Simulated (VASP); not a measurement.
**Mn: single point with PBE**

Crystal: Mn.

```
CELL_PARAMETERS angstrom
2.62190 0.00000 0.00000
-1.31095 2.27063 0.00000
0.00000 0.00000 3.61277
ATOMIC_POSITIONS crystal
Mn 0.66667 0.33333 0.75000
Mn 0.33333 0.66667 0.25000
```

This isn't the form of Mn at room conditions, which is a 58-atom cubic cell.

```yaml
Program: VASP 6.6.1
Task: single point
Functional: PBE
Potentials_or_basis: VASP PAW PBE potentials, release 64 (Mn_pv)
Cutoff: 520 eV
k_mesh: 24 × 24 × 14
Occupations: gaussian, width 0.15 eV
Spin: no spin polarisation
```

```yaml
Pressure: 4.0 GPa
Band_gap_on_the_k_mesh: none (metal or under the smearing width)
```

Stress tensor (GPa, compression positive):
```
-7.88  0.00  0.00
 0.00 -7.88  0.00
 0.00  0.00 27.67
```

Levels at points of the mesh, in eV from the Fermi level:
```csv
k point,band 10,band 11,band 12,band 13,band 14,band 15,band 16,band 17
"(0.00, 0.00, 0.00)",-1.24,-0.80,-0.80,-0.47,-0.47,0.08,1.62,1.62
"(0.50, 0.00, 0.00)",-2.07,-1.99,-0.30,0.24,1.10,1.59,2.34,3.16
"(0.00, 0.00, 0.50)",-1.66,-1.66,-1.66,-0.77,-0.77,1.32,1.32,1.32
"(0.50, 0.00, 0.50)",-2.26,-0.31,-0.31,0.66,0.66,1.45,1.45,2.95
```

It took 3.7 min on 1 thread of AMD EPYC 7R43 64-Core Processor (Zen 3), with other jobs on the host, peak memory 0.22 GiB.

Caveat: the run has no spin polarisation. Spin polarisation is off, so any magnetic state and its effect on volume and gap are missing.
